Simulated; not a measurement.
## TiGa3: strain energy, fitted

TiGa3, I4/mmm, a = 3.761 Å, c = 8.732 Å. The structure is a COD entry; whether it is the stable form wasn't checked. The program: r2SCAN, PAW, 500 eV, Γ-centred 10×10×4 mesh on 8 atoms, Gaussian smearing 0.10 eV; no spin polarisation. Series: biaxial strain in the a-b plane, c and atoms relaxed; x is the strain in per cent. y is the free energy over the unstrained cell, V0 = 15.444 Å³/atom.

```tsv
x (%)	y (meV/atom)
-3.0	26.35
-2.0	11.28
-1.0	2.73
0.0	0.00
1.0	2.57
2.0	?
3.0	21.78
```

Q: Fit y = c2 x² + c3 x³ to the other rows, turn c2 into a modulus, and predict the missing energy.

A: Least squares on the rows shown. y = 2.6716 x² − 0.084185 x³. In eV per unit strain² c2 is 26.72; M is the biaxial modulus (E = M V0 ε²): 26.72 × 160.2 / (15.444) = 277 GPa. At x = 2.0 the fit asked for gives 10.01 meV/atom. The run gave 9.99 meV/atom, so the fit is 0.02 meV/atom too high, within the rms miss on the fitted rows (0.04 meV/atom).

Time and hardware: 7 of the runs behind this (inputs of 8 atoms) needed 30 s to 1.9 min of wall time each (median 97 s), on one thread of Intel Xeon 6975P-C (Granite Rapids). The hosts were shared with other jobs. The program was a development build.
